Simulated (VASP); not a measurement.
# Ta2C (P-3m1) in VASP: a series of runs, part 2 of 2

VASP 6.6.1. The steps go on from the part before.

## Step 9: Equation of state, PBEsol, 12.95 Å³/atom (volume scaled by 0.94)

Contents of INCAR:

```
SYSTEM = Ta2C
PREC     = Accurate       ! precision mode
ENCUT    = 520            ! plane-wave cutoff, eV
EDIFF    = 1E-7           ! SCF threshold, eV
ISMEAR   = -1             ! smearing method
SIGMA    = 0.05           ! smearing width, eV
LREAL    = .False.        ! projectors in reciprocal space
LASPH    = .True.         ! aspherical terms in the spheres
NELM     = 60             ! most SCF steps
ALGO     = Normal         ! electronic algorithm
ISIF     = 2              ! what is computed and relaxed
LWAVE    = .False.        ! write WAVECAR
LCHARG   = .False.        ! write CHGCAR
GGA      = PS             ! functional
NBANDS   = 20             ! bands
```

Contents of KPOINTS:

```
Automatic mesh
0
Gamma
  10 10 6
  0 0 0
```

Contents of POSCAR:

```
Ta2C
1.0
    3.0424964951      0.0000000000      0.0000000000
   -1.5212482475      2.6348792556      0.0000000000
    0.0000000000      0.0000000000      4.8454247282
Ta C
2 1
Direct
    0.6666666667      0.3333333333      0.7479900000
    0.3333333333      0.6666666667      0.2520100000
    0.0000000000      0.0000000000      0.0000000000
```

Potentials or basis: VASP PAW PBE potentials, release 64 (Ta_pv, C).

On the command line:

```
> cat potpaw_PBE.64/Ta_pv/POTCAR potpaw_PBE.64/C/POTCAR > POTCAR
> mpirun -np 1 vasp_std > vasp.out
```

Run time: 26 s. Hardware: 1 thread of Intel Xeon 6975P-C (Granite Rapids), shared host; peak memory 0.19 GiB.

Results (log left out):

| Property | Result |
| --- | --- |
| Free energy | -36.5946 eV |
| Pressure | 17.2 GPa |
| Largest force | 0.653 eV/Å |
| Band gap on the k mesh | none (metal or under the smearing width) |

Caveat: the PAW data sets were made with another functional, which shifts forces and pressure a little.

## Step 10: Equation of state, PBEsol, 13.22 Å³/atom (volume scaled by 0.96)

INCAR is that of step 9.

KPOINTS is that of step 9.

Contents of POSCAR:

```
Ta2C
1.0
    3.0639232327      0.0000000000      0.0000000000
   -1.5319616163      2.6534353547      0.0000000000
    0.0000000000      0.0000000000      4.8795485618
Ta C
2 1
Direct
    0.6666666667      0.3333333333      0.7479900000
    0.3333333333      0.6666666667      0.2520100000
    0.0000000000      0.0000000000      0.0000000000
```

On the command line:

```
> cat potpaw_PBE.64/Ta_pv/POTCAR potpaw_PBE.64/C/POTCAR > POTCAR
> mpirun -np 1 vasp_std > vasp.out
```

Wall time 31 s (1 thread of Intel Xeon 6975P-C (Granite Rapids), shared host); peak memory 0.19 GiB.

The run converged. Its results:

```
Free energy            : -36.6642 eV
Pressure               : 9.9 GPa
Largest force          : 0.433 eV/Å
Band gap on the k mesh : none (metal or under the smearing width)
```

Caveat: the PAW data sets were made with another functional, which shifts forces and pressure a little.

## Step 11: Equation of state, PBEsol, 13.50 Å³/atom (volume scaled by 0.98)

INCAR is that of step 10.

KPOINTS is that of step 10.

Contents of POSCAR:

```
Ta2C
1.0
    3.0850544055      0.0000000000      0.0000000000
   -1.5425272027      2.6717354872      0.0000000000
    0.0000000000      0.0000000000      4.9132016843
Ta C
2 1
Direct
    0.6666666667      0.3333333333      0.7479900000
    0.3333333333      0.6666666667      0.2520100000
    0.0000000000      0.0000000000      0.0000000000
```

On the command line:

```
> cat potpaw_PBE.64/Ta_pv/POTCAR potpaw_PBE.64/C/POTCAR > POTCAR
> mpirun -np 1 vasp_std > vasp.out
```

It took 33 s on 1 thread of Intel Xeon 6975P-C (Granite Rapids), shared host; peak memory 0.19 GiB.

The run converged. Its results:

| Property | Result |
| --- | --- |
| Free energy | -36.6982 eV |
| Pressure | 3.3 GPa |
| Largest force | 0.231 eV/Å |
| Band gap on the k mesh | none (metal or under the smearing width) |

Caveat: the PAW data sets were made with another functional, which shifts forces and pressure a little.

## Step 12: Equation of state, PBEsol, 14.05 Å³/atom (volume scaled by 1.02)

INCAR is that of step 11.

KPOINTS is that of step 11.

Contents of POSCAR:

```
Ta2C
1.0
    3.1264694736      0.0000000000      0.0000000000
   -1.5632347368      2.7076019883      0.0000000000
    0.0000000000      0.0000000000      4.9791585706
Ta C
2 1
Direct
    0.6666666667      0.3333333333      0.7479900000
    0.3333333333      0.6666666667      0.2520100000
    0.0000000000      0.0000000000      0.0000000000
```

Potentials or basis: VASP PAW PBE potentials, release 64 (Ta_pv, C).

On the command line:

```
> cat potpaw_PBE.64/Ta_pv/POTCAR potpaw_PBE.64/C/POTCAR > POTCAR
> mpirun -np 1 vasp_std > vasp.out
```

It took 33 s on 1 thread of Intel Xeon 6975P-C (Granite Rapids), shared host; peak memory 0.19 GiB.

It converged, with:

* Free energy: -36.6727 eV
* Pressure: -7.9 GPa
* Largest force: 0.125 eV/Å
* Band gap on the k mesh: none (metal or under the smearing width)

Caveat: the PAW data sets were made with another functional, which shifts forces and pressure a little.

## Step 13: Equation of state, PBEsol, 14.33 Å³/atom (volume scaled by 1.04)

INCAR is that of step 12.

KPOINTS is that of step 12.

Contents of POSCAR:

```
Ta2C
1.0
    3.1467717923      0.0000000000      0.0000000000
   -1.5733858962      2.7251843121      0.0000000000
    0.0000000000      0.0000000000      5.0114916751
Ta C
2 1
Direct
    0.6666666667      0.3333333333      0.7479900000
    0.3333333333      0.6666666667      0.2520100000
    0.0000000000      0.0000000000      0.0000000000
```

On the command line:

```
> cat potpaw_PBE.64/Ta_pv/POTCAR potpaw_PBE.64/C/POTCAR > POTCAR
> mpirun -np 1 vasp_std > vasp.out
```

It took 29 s on 1 thread of Intel Xeon 6975P-C (Granite Rapids), shared host; peak memory 0.2 GiB.

The run converged. Its results:

- Free energy: -36.6194 eV
- Pressure: -12.7 GPa
- Largest force: 0.283 eV/Å
- Band gap on the k mesh: none (metal or under the smearing width)

Caveat: the PAW data sets were made with another functional, which shifts forces and pressure a little.

## Step 14: Equation of state, PBEsol, 14.60 Å³/atom (volume scaled by 1.06)

INCAR is that of step 13.

KPOINTS is that of step 13.

Contents of POSCAR:

```
Ta2C
1.0
    3.1668154652      0.0000000000      0.0000000000
   -1.5834077326      2.7425426419      0.0000000000
    0.0000000000      0.0000000000      5.0434128648
Ta C
2 1
Direct
    0.6666666667      0.3333333333      0.7479900000
    0.3333333333      0.6666666667      0.2520100000
    0.0000000000      0.0000000000      0.0000000000
```

On the command line:

```
> cat potpaw_PBE.64/Ta_pv/POTCAR potpaw_PBE.64/C/POTCAR > POTCAR
> mpirun -np 1 vasp_std > vasp.out
```

Wall time 26 s (1 thread of Intel Xeon 6975P-C (Granite Rapids), shared host); peak memory 0.2 GiB.

It converged, with:

```yaml
Free_energy: -36.5426 eV
Pressure: -17.1 GPa
Largest_force: 0.430 eV/Å
Band_gap_on_the_k_mesh: none (metal or under the smearing width)
```

Caveat: the PAW data sets were made with another functional, which shifts forces and pressure a little.

## Step 15: Equation of state, PBEsol

Potentials or basis: VASP PAW PBE potentials, release 64 (Ta_pv, C).

This step only gathers the single runs of the series.

Results:

```yaml
Equilibrium_volume: 13.65 Å³/atom
Bulk_modulus_at_fixed_shape_and_positions: 291 GPa
Pressure_derivative_of_the_bulk_modulus: 4.2
```

Energy against volume, from the lowest point:
| volume (Å³/atom) | energy (meV/atom) |
| --- | --- |
| 12.948 | 35.11 |
| 13.223 | 11.90 |
| 13.499 | 0.59 |
| 13.774 | 0.00 |
| 14.050 | 9.07 |
| 14.325 | 26.84 |
| 14.601 | 52.44 |

Caveat: the cell was scaled at fixed shape and fractional positions, which overstates the stiffness of a crystal with free parameters, most of all of layers and chains; the PAW data sets were made with another functional, which shifts forces and pressure a little. Spin-orbit coupling is left out, which matters for the levels of Ta.
